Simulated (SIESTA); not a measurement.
MgSe under changes of volume

One of the cells (26.301 Å³/atom); the others are scaled copies at fixed shape and fractional positions:

```
CELL_PARAMETERS angstrom
4.22147 0.00000 0.00000
-2.11073 3.65590 0.00000
0.00000 0.00000 6.81672
ATOMIC_POSITIONS crystal
Se 0.33333 0.66667 0.37669
Se 0.66667 0.33333 0.87669
Mg 0.33333 0.66667 0.99831
Mg 0.66667 0.33333 0.49831
```

The cell comes from a database or a generator and needn't be the stable form of this composition.

* Program: SIESTA 5.4.2
* Functional: PBEsol
* Potentials or basis: PseudoDojo 0.4 standard (PBEsol files)
* Basis: DZP (energy shift 0.003 Ry; two zetas on semicore shells)
* Grid cutoff: 800 Ry
* Energy shift: 0.003 Ry
* k mesh: 7 × 7 × 4
* Occupations: fermi-dirac, width 0.05 eV
* Spin: no spin polarisation

```csv
volume (Å³/atom),energy over the lowest point (meV/atom),pressure (GPa),gap on the mesh (eV),largest force (eV/Å)
24.723,?,?,?,?
25.249,13.63,3.1,2.69,0.006
25.775,5.53,1.9,2.60,0.004
26.301,1.11,0.8,2.52,0.001
26.827,0.00,-0.1,2.44,0.002
27.353,1.82,-1.0,2.35,0.002
27.879,6.24,-1.7,2.28,0.004
```

Task: What does the run at 24.723 Å³/atom give?

Result: Energy over the lowest point 25.81 meV/atom; pressure 4.4 GPa; gap on the mesh 2.79 eV; largest force 0.008 eV/Å.

Worked out: A Birch-Murnaghan fit of order 3 (a polynomial in V^(-2/3)) to the other rows has its minimum at 26.75 Å³/atom with B0 = V·E''(V) = 46 GPa and B' = 4.9 at fixed shape and positions, which overstates the stiffness. It gives 25.90 meV/atom at 24.723 Å³/atom, against the run's 25.81, and -dE/dV = 4.4 GPa, against 4.4. A straight line through the other rows of the gap, of slope -4.15 eV per unit of ln V (its deformation potential), extrapolates to 2.78 eV, against the run's 2.79.

Energies are extrapolated to zero smearing.

Caveats: an odd mesh through Γ misses points on the zone boundary, where band edges often lie; the basis of atomic orbitals isn't converged, which shifts pressures, moduli and gaps. Spin-orbit coupling on Se is left out.

Run times: 7 timed runs behind this (PBEsol single point; inputs of 4 atoms) needed 35 to 40 s of wall time each (median 38 s), on one thread of Arm Neoverse V1. Launch command of the longest: `siesta MgSe.fdf > MgSe.out 2>&1`. The hosts were shared with other jobs, which can slow a run.
